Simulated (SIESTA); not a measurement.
Crystal: TiNi.

```xyz
2
Lattice="2.9881 0.0000 0.0000 0.0000 2.9881 0.0000 0.0000 0.0000 2.9881" Properties=species:S:1:pos:R:3 pbc="T T T"
Ni    0.0000    0.0000    0.0000
Ti    1.4940    1.4940    1.4940
```

The cell comes from a database or a generator and needn't be the stable form of this composition.

* Program: SIESTA 5.4.2
* Task: single point
* Functional: PBEsol
* Potentials or basis: PseudoDojo 0.4 standard (PBEsol files)
* Basis: DZP (energy shift 0.003 Ry; two zetas on semicore shells)
* Grid cutoff: 800 Ry
* Energy shift: 0.003 Ry
* k mesh: 9 × 9 × 9
* Occupations: fermi-dirac, width 0.05 eV
* Spin: collinear spin, ferromagnetic start
* Starting moments: [1.0, 1.0] μB

On this cell: pressure -4.1 GPa; largest force zero by symmetry; net moment 0.00 μB per cell; band gap on the k mesh none (metal or under the smearing width).

The same run follows on a disturbed copy (atoms moved at random, drawn with an rms of 0.05 Å):

```
Ni Ti
1.0
     2.98807    0.00000    0.00000
     0.00000    2.98807    0.00000
     0.00000    0.00000    2.98807
Ni Ti
1 1
Direct
  0.98114 0.00126 0.98664
  0.50187 0.49515 0.50955
```

What does the disturbed cell give?

The energy (extrapolated to zero smearing) moves by +9.6 meV/atom; pressure -3.8 GPa; largest force 0.402 eV/Å; net moment 0.00 μB per cell; band gap on the k mesh none (metal or under the smearing width).

Forces in eV/Å, atoms in the order of the input:
```
Ni   0.266 -0.073  0.293
Ti  -0.266  0.071 -0.292
```

Stress tensor (GPa, compression positive):
```
-3.82  0.00  0.12
 0.00 -3.67  0.04
 0.12  0.04 -3.89
```

Caveats: short orbitals over semicore shells can move pressures by several GPa; the basis of atomic orbitals isn't converged, which shifts pressures, moduli and gaps.

Time and hardware: of two timed runs behind this (PBEsol single point; inputs of 2 atoms), the shorter took 4 min of wall time and the longer 5 min, on one thread of Arm Neoverse V1. Launch command of the longer: `siesta TiNi.fdf > TiNi.out 2>&1`. The hosts were shared with other jobs, which can slow a run.
